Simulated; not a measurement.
Input and command of a plane-wave DFT calculation:

```yaml
crystal:
  lattice:
    - [4.27610854, 0.0, 0.0]
    - [0.0, 4.27610854, 0.0]
    - [0.0, 0.0, 8.97879985]
  atoms:
    - { symbol: Sr, position: [0.5, 0.0, 0.14782338] }
    - { symbol: Sr, position: [0.0, 0.5, 0.85217662] }
    - { symbol: I, position: [0.5, 0.0, 0.67335529] }
    - { symbol: I, position: [0.0, 0.5, 0.32664471] }
    - { symbol: F, position: [0.5, 0.5, 0.0] }
    - { symbol: F, position: [0.0, 0.0, 0.0] }
basis:
  ecutwfc: 420
kpoints:
  mp_grid: { grid: [6, 6, 4] }
hamiltonian:
  xc: lda
scf:
  occupations: { method: gaussian, width: 0.02 }
output:
  forces: true
  stress: true
  eigenvalues: true
  write_density: true
  write_potential: true
  elf: true
  volumetric_format: npy
relax:
  adjacent_minimum: "off"
  f_tol: 0.005
  max_steps: 80
  cell: { stress_tol: 0.05 }
```

```bash
dft run input.yaml --threads 1 --pin off --max-ram 2560MiB --backend cpu --events-out ev --progress --plain --runs-dir out
```

Processor: Intel(R) Xeon(R) Processor @ 2.50GHz (Skylake/Cascade Lake), 1 thread, on a host shared with other jobs.

Problem. Estimate time, memory and problem size.

Solution. About 4.5 min on 1 thread of Intel(R) Xeon(R) Processor @ 2.50GHz (Skylake/Cascade Lake), with other jobs on the host, peak memory 0.49 GiB. It solves 41 bands at 30 k points (the mesh reduced by the symmetry that the task leaves, which can be less than the crystal's) with about 2821 plane waves (on the last cell), in 54 SCF iterations over 9 ionic steps.
